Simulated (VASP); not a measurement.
The system is BeSe.

```
CELL_PARAMETERS angstrom
0.00000 2.53500 2.53500
2.53500 0.00000 2.53500
2.53500 2.53500 0.00000
ATOMIC_POSITIONS crystal
Se 0.75000 0.75000 0.75000
Be 0.00000 0.00000 0.00000
```

Base run:

- Program: VASP 6.6.1
- Functional: PBE0
- Potentials or basis: VASP PAW PBE potentials, release 64 (Se, Be)
- Cutoff: 520 eV
- k mesh: 6 × 6 × 6
- Occupations: gaussian, width 0.02 eV
- Spin: no spin polarisation

Its results: band gap on the k mesh 4.06 eV, indirect (least direct gap 6.49 eV); pressure 3.9 GPa.

Question: After a change of settings the same cell gave: band gap on the k mesh 3.19 eV, indirect (least direct gap 5.61 eV); pressure 4.0 GPa. Which change was it?
A. functional from PBE0 to r2SCAN-EpsX
B. functional from PBE0 to HSE06
C. functional from PBE0 to HSE03

Answer: C.

Caveats: the PAW data sets were made with another functional, which shifts forces and pressure a little.

Timing: 5 timed runs behind this (inputs of 2 atoms) took 1.8 to 2.7 min of wall time each (median 2.1 min), on 4 MPI ranks of Intel Xeon 6975P-C (Granite Rapids). The hosts were shared with other jobs, which can slow a run.
